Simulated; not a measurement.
# Fe3Si (Fm-3m): equation of state

One table from this session's results is given with a row withheld; the runs are named, their logs left out.

Method: DFT PBE, scalar-relativistic, plane waves, PAW.

## The structure to begin with

The structure is cubic, space group Fm-3m (No. 225). The conventional cell has a = 5.602 Å, b = 5.602 Å, c = 5.602 Å, α = 90.00°, β = 90.00°, γ = 90.00°. Around Fe (site symmetry m-3m) lie 8 Fe at 2.43 Å. Fe (site symmetry -43m) has 4 Fe at 2.43 Å and 4 Si at 2.43 Å as nearest neighbours. Si (site symmetry m-3m) is surrounded by 8 Fe at 2.43 Å.

Coordinates:

```cif
data_structure
_symmetry_space_group_name_H-M 'P 1'
_symmetry_Int_Tables_number 1
_cell_length_a 3.9612
_cell_length_b 3.9612
_cell_length_c 3.9612
_cell_angle_alpha 60.000
_cell_angle_beta 60.000
_cell_angle_gamma 60.000
_cell_volume 43.95
loop_
_atom_site_label
_atom_site_type_symbol
_atom_site_fract_x
_atom_site_fract_y
_atom_site_fract_z
_atom_site_occupancy
Fe1 Fe 0.50000 0.50000 0.50000 1
Fe2 Fe 0.25000 0.25000 0.25000 1
Fe3 Fe 0.75000 0.75000 0.75000 1
Si1 Si 0.00000 0.00000 0.00000 1
```

An earlier run at PBE left this cell at 10.987 Å³/atom and -0.01 GPa (12×12×12 mesh).

Volume factors to run: 0.980, 1.020, 0.960, 1.040.

The first run:

File input.yaml:

```yaml
crystal:
  lattice:
    - [0.0, 2.7821641243, 2.7821641243]
    - [2.7821641243, 0.0, 2.7821641243]
    - [2.7821641243, 2.7821641243, 0.0]
  atoms:
    - { symbol: Fe, position: [0.5, 0.5, 0.5], spin: 2.78 }
    - { symbol: Fe, position: [0.25, 0.25, 0.25], spin: 1.45 }
    - { symbol: Fe, position: [0.75, 0.75, 0.75], spin: 1.45 }
    - { symbol: Si, position: [0.0, 0.0, 0.0] }
basis:
  ecutwfc: 420
  ecutrho_ratio: 4
kpoints:
  mp_grid: { grid: [12, 12, 12] }
hamiltonian:
  xc: pbe
scf:
  occupations: { method: gaussian, width: 0.05 }
output:
  forces: true
  stress: true
  eigenvalues: true
  populations: true
magnetization:
  spin_polarized: true
```

Started as:

```console
dft run input.yaml --threads 2 --pin off --max-ram 5120MiB --backend cpu --events-out ev --progress --plain --runs-dir out
```

Among the steps run: Volume × 0.980; Scaling the volume by 1.020; Volume × 0.960; At 1.040 of the relaxed volume.

One table of the session follows, with a row left open; its other results are not shown here.

It belongs to the step «The fit». 

```
volume (Å³/atom)  energy (meV/atom)  pressure (GPa)  moment of atom 1 (μB)
          10.548              13.12            9.77                   2.47
          10.768                  ?               ?                      ?
          10.987               0.00           -0.01                   2.53
          11.207               3.02           -4.21                   2.55
          11.427              11.41           -7.88                   2.57
```

Estimate the missing values for volume (Å³/atom) = 10.768.

Worked estimate for «energy (meV/atom)». A straight line through the neighbours (10.548, 13.12) and (10.987, 0.00) gives 13.12 + (0.00 − 13.12) × (10.768 − 10.548) / (10.987 − 10.548) = 6.55; a parabola fitted to 3 rows on both sides gives 3.36.

The run gave: energy (meV/atom): 3.17; pressure (GPa): 4.65; moment of atom 1 (μB): 2.50. In «energy (meV/atom)» the line misses by +3.38 and the parabola by +0.19.

To keep in mind: Warnings in the runs' records: stability check not made.

Time and hardware: 5 of the runs behind this (inputs of 4 atoms) needed 9.8 to 38 s of wall time each (median 10 s), on 2 threads of Intel Xeon Platinum 8375C (Ice Lake). The hosts were shared, and the program was a development build.
